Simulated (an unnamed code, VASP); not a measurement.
# PC63 (substitutional P in diamond) in two plane-wave programs

Aim: how closely do two programs agree when they are given the same cell, functional and k mesh? Of the first pair: The structure shown is the start of the unnamed-code relaxation below; VASP solves that cell, so the two are compared at the walk's first step.

Program: the unnamed code. Level of theory: plane waves, with VASP 6.6.1 beside it; PBE. Results are calculated unless marked as measured.

### 1. The structure

The cell holds 64 atoms: 63 C and 1 P. Cell: a = 7.142 Å, b = 7.142 Å, c = 7.142 Å, α = 90.0°, β = 90.0°, γ = 90.0°. It derives from C (C (Fd-3m)). Nearest the centre at fractional (0.375, 0.375, 0.375): P64 at 0.05 Å, C4 at 1.50 Å, C41 at 1.52 Å, C26 at 1.55 Å, C48 at 1.58 Å, C6 at 2.48 Å, C45 at 2.49 Å, C20 at 2.49 Å. The cell carries charge +1.

### 2. The unnamed code: relaxation, PBE

The unnamed code runs on its default PAW (the set named soft_2) files.

The two programs are compared at the cell with which this relaxation starts, whose forces are those of its first step.

File input.yaml:

```yaml
crystal:
  lattice:
    - [7.14180686, 0.0, 0.0]
    - [0.0, 7.14180686, 0.0]
    - [0.0, 0.0, 7.14180686]
  atoms:
    - { symbol: C, position: [0.006106233, -3.2457e-05, 0.246575489] }
    - { symbol: C, position: [-0.003078434, 0.256205635, 0.00101378] }
    - { symbol: C, position: [0.250640703, -0.006585619, -0.002287691] }
    - { symbol: C, position: [0.254739451, 0.251436788, 0.2549485] }
    - { symbol: C, position: [0.131470622, 0.122329239, 0.375111805] }
    - { symbol: C, position: [0.128260118, 0.377711976, 0.130570568] }
    - { symbol: C, position: [0.368524794, 0.125544766, 0.127605639] }
    - { symbol: P, position: [0.369360414, 0.371028028, 0.376197047] }
    - { symbol: C, position: [-0.002291144, -0.00579872, 0.746815676] }
    - { symbol: C, position: [0.005916673, 0.252038758, 0.503138608] }
    - { symbol: C, position: [0.255222554, 0.003766842, 0.50274777] }
    - { symbol: C, position: [0.243184555, 0.25112162, 0.748857158] }
    - { symbol: C, position: [0.121015812, 0.129653035, 0.87161032] }
    - { symbol: C, position: [0.121328253, 0.380880807, 0.625974063] }
    - { symbol: C, position: [0.371770446, 0.13120916, 0.624824705] }
    - { symbol: C, position: [0.374366384, 0.368269169, 0.876819025] }
    - { symbol: C, position: [0.003693094, 0.503718397, 0.254642089] }
    - { symbol: C, position: [-0.004985253, 0.746032626, 0.002902001] }
    - { symbol: C, position: [0.246203708, 0.497804541, -0.005457339] }
    - { symbol: C, position: [0.252677262, 0.754487994, 0.254658819] }
    - { symbol: C, position: [0.131353929, 0.624690404, 0.37792338] }
    - { symbol: C, position: [0.120678609, 0.88048914, 0.124542465] }
    - { symbol: C, position: [0.36905764, 0.623518826, 0.128392476] }
    - { symbol: C, position: [0.372797208, 0.873818039, 0.368460498] }
    - { symbol: C, position: [-0.002496163, 0.501168047, 0.756435779] }
    - { symbol: C, position: [-0.004124806, 0.744344831, 0.499860535] }
    - { symbol: C, position: [0.254536869, 0.49968795, 0.505322956] }
    - { symbol: C, position: [0.250272024, 0.755794601, 0.746080432] }
    - { symbol: C, position: [0.11981548, 0.624897921, 0.879703695] }
    - { symbol: C, position: [0.125717228, 0.878176339, 0.61880235] }
    - { symbol: C, position: [0.368565872, 0.627388202, 0.626383078] }
    - { symbol: C, position: [0.373374106, 0.875177394, 0.868192694] }
    - { symbol: C, position: [0.503711457, -0.003143039, 0.244964049] }
    - { symbol: C, position: [0.504525064, 0.245482725, -0.002851743] }
    - { symbol: C, position: [0.747571622, -0.00633619, -0.001723393] }
    - { symbol: C, position: [0.745931139, 0.255335813, 0.24800303] }
    - { symbol: C, position: [0.631097301, 0.123920488, 0.3717332] }
    - { symbol: C, position: [0.628522734, 0.377511626, 0.130504225] }
    - { symbol: C, position: [0.875153211, 0.124204064, 0.13195395] }
    - { symbol: C, position: [0.869239071, 0.371546978, 0.373024462] }
    - { symbol: C, position: [0.50404905, 0.005703256, 0.749695899] }
    - { symbol: C, position: [0.493029466, 0.249852608, 0.500635877] }
    - { symbol: C, position: [0.75684666, -0.000347009, 0.498579702] }
    - { symbol: C, position: [0.748845452, 0.256767257, 0.751373197] }
    - { symbol: C, position: [0.630563773, 0.121844185, 0.877845994] }
    - { symbol: C, position: [0.623565534, 0.370984728, 0.619447135] }
    - { symbol: C, position: [0.871292397, 0.126410872, 0.619231332] }
    - { symbol: C, position: [0.876109658, 0.373998441, 0.881839587] }
    - { symbol: C, position: [0.504621105, 0.498092971, 0.245098669] }
    - { symbol: C, position: [0.494500762, 0.752721913, 0.003371052] }
    - { symbol: C, position: [0.754608787, 0.502352208, -0.004715995] }
    - { symbol: C, position: [0.755582693, 0.747656677, 0.253515223] }
    - { symbol: C, position: [0.628309938, 0.621497705, 0.380078647] }
    - { symbol: C, position: [0.618579313, 0.877043188, 0.126901204] }
    - { symbol: C, position: [0.876039621, 0.627563323, 0.118568595] }
    - { symbol: C, position: [0.873041252, 0.881706344, 0.375450182] }
    - { symbol: C, position: [0.504752478, 0.49539576, 0.752286775] }
    - { symbol: C, position: [0.50079801, 0.7466722, 0.506107646] }
    - { symbol: C, position: [0.7491064, 0.505312702, 0.49552886] }
    - { symbol: C, position: [0.755526981, 0.745718388, 0.749632988] }
    - { symbol: C, position: [0.619255448, 0.621823835, 0.877434443] }
    - { symbol: C, position: [0.625368334, 0.868349708, 0.622843067] }
    - { symbol: C, position: [0.873664313, 0.620586813, 0.63026822] }
    - { symbol: C, position: [0.880163711, 0.877024558, 0.879272197] }
total_charge: 1
basis:
  ecutwfc: 420
  xc_grid: 2
hamiltonian:
  xc: pbe
kpoints:
  mp_grid: { grid: [1, 1, 1] }
scf:
  occupations: { method: fermi_dirac, width: 0.01 }
  max_iter: 120
relax:
  f_tol: 0.02
  max_steps: 80
  escape_saddle: false
output:
  forces: true
```

Launch:

```sh
$ dft run input.yaml --threads 4 --pin off --max-ram 7536MiB --backend cpu --events-out ev --progress --plain --runs-dir out
```

Numbers of over 12 decimals in the logs are rounded to 6 here.

What it wrote:

```text
The last accepted step is kept in <dir> (removed where the run ends without a failure and the disk answers)
Engine: dft, aarch64-unknown-linux-gnu
Pseudopotentials: kind: paw
Pseudopotential: C, paw, valence charge 4, recommended cutoff 420 eV (normal), C.paw
Pseudopotential: P, paw, valence charge 5, recommended cutoff 420 eV (normal), P.paw
Functional definition: PBE
  parameter kappa = 0.804
  parameter beta = 0.066725
  exchange = pbe_x(kappa = kappa, mu = beta*pi^2/3)
  correlation = pbe_c(beta = beta)
Crystal: 64 atoms, lattice volume = 364.271 Å³
Basis set: ecut = 420 eV, 7123 PW (Γ), exchange–correlation on 96×96×96 points (8 copies of the dense FFT grid, shifted against one another)
Bands: 192, of which v1, the nominal top of the filled ones, is band 128 counted from 1 (127 counted from 0)
Symmetry: 1 space group operations
Space group: P1 (ITA 1), of the structure as read, at distance tolerance 7.1e-5 Å
k-points: 1
Non-local potential: C, projectors of the file, l = 0: 2, l = 1: 2, l = 2: 1
Non-local potential: P, projectors of the file, l = 0: 2, l = 1: 2, l = 2: 2
PAW form: soft (Blöchl's): semilocal exchange-correlation on the pseudo side does not see the compensation charge
PAW one-centre angular grid: C, 110 points (default); XC on 64 Gauss nodes
PAW one-centre angular grid: P, 110 points (default); XC on 64 Gauss nodes
Initial density: superposition of atomic densities (neutral atoms scaled as one to the charged cell's electrons: chi_scale 0, normalization atom), corrected by the library's trained network
Initial wavefunctions: pseudopotential atomic-orbital guess
Functional: x = pbe(κ = 0.804, μ = 0.219515), c = pbe(β = 0.066725)
SCF iter   1: F=—  HF=-16554.359643 eV  |F-HF|=—  |Δ(HF+E_count)|=         —  Δρ=8.55e-3  dr2=5.16e-1  ethr=1.77e-3  ⟨swp⟩=6.0  Hψ=852  notcnv=0  defer=27
preconditioner: auto → Resta (q_TF=auto, 2.573 Å⁻¹)  ε∞=4.4  [insulator: Δε(μ)=3.504 eV  Ē_g=16.963 eV  σ=0.010 eV  W_gap=1.00  n_scr=92 (ndim 8)  ℏωp=31.1 eV  f_vac=0.000  D(μ)=0.00/eV (n_scr^D=0)  ε∞_Penn≈4.4]
SCF iter   2: F=—  HF=-16554.235653 eV  |F-HF|=—  |Δ(HF+E_count)|=   1.24e-1  Δρ=4.65e-3  dr2=8.94e-2  ethr=2.02e-4  ⟨swp⟩=2.0  Hψ=249  notcnv=0  defer=59
SCF iter   3: F=—  HF=-16554.206588 eV  |F-HF|=—  |Δ(HF+E_count)|=   2.91e-2  Δρ=1.11e-3  dr2=3.71e-3  ethr=3.49e-5  ⟨swp⟩=3.0  Hψ=244  notcnv=0  defer=59
SCF iter   4: F=—  HF=-16554.206693 eV  |F-HF|=—  |Δ(HF+E_count)|=   1.05e-4  Δρ=2.82e-4  dr2=1.95e-4  ethr=1.45e-6  ⟨swp⟩=2.0  Hψ=324  notcnv=0  defer=59
SCF iter   5: F=—  HF=-16554.206713 eV  |F-HF|=—  |Δ(HF+E_count)|=   2.03e-5  Δρ=8.46e-5  dr2=1.74e-5  ethr=7.61e-8  ⟨swp⟩=2.0  Hψ=261  notcnv=0  defer=59
SCF iter   6: F=-16554.206721 eV  HF=-16554.206721 eV  |F-HF|=9.20e-9  |Δ(HF+E_count)|=   7.71e-6  Δρ=2.29e-5  dr2=1.29e-6  ethr=3.91e-9  ⟨swp⟩=4.0  Hψ=471  notcnv=0
SCF 1 converged in 6 iterations: F = -16554.206721 eV  dr2 = 1.29e-6
  greatest PAW one-centre occupation: 0.843 electrons in one spin orbital (limit 2), on the P atom at site 7 (counted from 0), in its partial waves of l = 0
relax step   1: F+E_penalty+E_count = -16554.20672110 eV  Δ(F+E_penalty+E_count) = +0.000e0 eV  max|allowed force component| = 9.778e0 eV/Å  Δτ_max = 0.0000 Å  (6 SCF iters, dr2 threshold 1.00e-5 eV, accepted)
Initial density: handed on by an earlier stage of this run
Initial wavefunctions: those handed on with the density
iter 1 solved again at ethr=4.30e-4 eV; its pass at ethr=3.10e-3 eV (dr2=1.10e0 eV) is discarded
SCF iter   1: F=—  HF=-16560.390987 eV  |F-HF|=—  |Δ(HF+E_count)|=         —  Δρ=1.91e-2  dr2=1.09e0  ethr=4.30e-4  ⟨swp⟩=1.0  Hψ=675  notcnv=0  defer=59
preconditioner: auto → Resta (q_TF=auto, 2.573 Å⁻¹)  ε∞=4.3  [insulator: Δε(μ)=3.874 eV  Ē_g=17.058 eV  σ=0.010 eV  W_gap=1.00  n_scr=92 (ndim 8)  ℏωp=31.1 eV  f_vac=0.000  D(μ)=0.00/eV (n_scr^D=0)  ε∞_Penn≈4.3]
SCF iter   2: F=—  HF=-16560.138555 eV  |F-HF|=—  |Δ(HF+E_count)|=   2.52e-1  Δρ=9.17e-3  dr2=1.90e-1  ethr=4.27e-4  ⟨swp⟩=3.0  Hψ=215  notcnv=0  defer=59
SCF iter   3: F=—  HF=-16560.093578 eV  |F-HF|=—  |Δ(HF+E_count)|=   4.50e-2  Δρ=1.33e-3  dr2=3.23e-3  ethr=7.43e-5  ⟨swp⟩=3.0  Hψ=264  notcnv=0  defer=59
SCF iter   4: F=—  HF=-16560.095007 eV  |F-HF|=—  |Δ(HF+E_count)|=   1.43e-3  Δρ=3.37e-4  dr2=2.70e-4  ethr=1.26e-6  ⟨swp⟩=2.0  Hψ=322  notcnv=0  defer=59
SCF iter   5: F=-16560.095046 eV  HF=-16560.095043 eV  |F-HF|=2.76e-6  |Δ(HF+E_count)|=   3.59e-5  Δρ=7.35e-5  dr2=1.50e-5  ethr=3.91e-8  ⟨swp⟩=3.0  Hψ=539  notcnv=0
SCF 2 converged in 5 iterations: F = -16560.095046 eV  dr2 = 1.50e-5
  greatest PAW one-centre occupation: 0.819 electrons in one spin orbital (limit 2), on the P atom at site 7 (counted from 0), in its partial waves of l = 0
[...]
atom   3  C      0.00214453    -0.00200433     0.00192700
  atom   4  C     -0.00134043    -0.00350363    -0.00341698
  atom   5  C     -0.00286122     0.00237389     0.00095102
  atom   6  C     -0.00135237     0.00349579     0.00035184
  atom   7  C      0.00631406    -0.00088456    -0.00240850
  atom   8  P      0.00377777     0.00100236     0.00007978
  atom   9  C     -0.00222105     0.00028809     0.00067140
  atom  10  C     -0.00032527    -0.00122080    -0.00107513
  atom  11  C     -0.00140886    -0.00119659     0.00170100
  atom  12  C      0.00025652    -0.00038481    -0.00150700
  atom  13  C     -0.00066270    -0.00058947    -0.00041588
  atom  14  C     -0.00145703    -0.00424922     0.00209093
  atom  15  C     -0.00070150    -0.00107781     0.00090232
  atom  16  C      0.00177268     0.00197083     0.00051315
  atom  17  C     -0.00222312     0.00067902     0.00026177
  atom  18  C     -0.00011422    -0.00003487    -0.00236464
  atom  19  C     -0.00183380     0.00250117    -0.00059338
  atom  20  C      0.00019484    -0.00215007    -0.00134501
  atom  21  C     -0.00203652    -0.00000722    -0.00220926
  atom  22  C     -0.00122212    -0.00573980     0.00049673
  atom  23  C      0.00058857     0.00098580    -0.00395480
  atom  24  C      0.00009871     0.00247268     0.00046377
  atom  25  C     -0.00153646    -0.00052811    -0.00150065
  atom  26  C      0.00098430     0.00024377     0.00002143
[...]
atom  57  C     -0.00006414     0.00373074     0.00063521
  atom  58  C      0.00153249    -0.00009448    -0.00023813
  atom  59  C     -0.00055392     0.00282101     0.00162412
  atom  60  C     -0.00187803    -0.00044152     0.00198018
  atom  61  C     -0.00232854     0.00046272    -0.00079189
  atom  62  C     -0.00218002    -0.00195603     0.00163869
  atom  63  C      0.00008525    -0.00070839    -0.00262217
  atom  64  C     -0.00220907     0.00122766     0.00050070
  max |Σ_I F_I| component: 3.50e-6 eV/Å
--- Relaxed structure (4 steps of the walk, 4 accepted, 0 SCFs on fresh bases) ---
  F+E_penalty+E_count = -16561.49891953 eV   max|allowed force component| = 7.053e-3 eV/Å
  atoms:
    - { symbol: C, position: [-0.00189453, -0.00180147, 0.250364] }
    - { symbol: C, position: [-0.00190833, 0.250050, -0.00152283] }
    - { symbol: C, position: [0.249952, -0.00179016, -0.00150405] }
    - { symbol: C, position: [0.237731, 0.237840, 0.238160] }
    - { symbol: C, position: [0.120985, 0.121059, 0.374938] }
    - { symbol: C, position: [0.120976, 0.374598, 0.121373] }
    - { symbol: C, position: [0.374505, 0.121078, 0.121394] }
    - { symbol: P, position: [0.374947, 0.375043, 0.375360] }
    - { symbol: C, position: [-4.38955348463462e-5, 3.352342704315454e-5, 0.750370] }
    - { symbol: C, position: [-0.00104374, 0.249918, 0.500514] }
    - { symbol: C, position: [0.249827, -0.000971911, 0.500505] }
    - { symbol: C, position: [0.249818, 0.249914, 0.751374] }
    - { symbol: C, position: [0.124558, 0.124657, 0.875050] }
    - { symbol: C, position: [0.120994, 0.375513, 0.629336] }
    - { symbol: C, position: [0.375390, 0.121059, 0.629350] }
    - { symbol: C, position: [0.374962, 0.375039, 0.875364] }
    - { symbol: C, position: [-0.00103489, 0.500193, 0.250218] }
    - { symbol: C, position: [-4.29014157784494e-5, 0.750076, 0.000371202] }
    - { symbol: C, position: [0.249831, 0.500175, -0.000636045] }
    - { symbol: C, position: [0.249824, 0.751079, 0.250228] }
    - { symbol: C, position: [0.120990, 0.629043, 0.375801] }
    - { symbol: C, position: [0.124570, 0.874783, 0.124963] }
    - { symbol: C, position: [0.375401, 0.629018, 0.121407] }
    - { symbol: C, position: [0.374972, 0.875039, 0.375367] }
    - { symbol: C, position: [-0.0018871, 0.500059, 0.752230] }
[...]
- { symbol: C, position: [0.500105, 0.500175, 0.751373] }
    - { symbol: C, position: [0.500105, 0.751060, 0.500521] }
    - { symbol: C, position: [0.750982, 0.500172, 0.500505] }
    - { symbol: C, position: [0.749990, 0.750073, 0.750367] }
    - { symbol: C, position: [0.625378, 0.625450, 0.875055] }
    - { symbol: C, position: [0.625377, 0.874764, 0.625755] }
    - { symbol: C, position: [0.874664, 0.625449, 0.625773] }
    - { symbol: C, position: [0.874982, 0.875045, 0.875361] }
```

Elapsed: 5.4 s, on 4 threads of Arm Neoverse V2, shared host; peak memory 0.49 GiB.

[end of part 1 of 3]

[Lines on the potential files, build, host, timing and source positions are cut from VASP's logs without a mark.]

[Logs are printed without paths, hosts, clocks, repeated set-up lines and the standing remarks that a program may print on its own settings, such as how far it seeks lower states.]

[Hosts, paths, dates, database ids (printed as entryN), source tags and the programs' standing remarks are cut or masked in the printed files.]

[VASP runs that did not converge can be left out without a line of their own.]
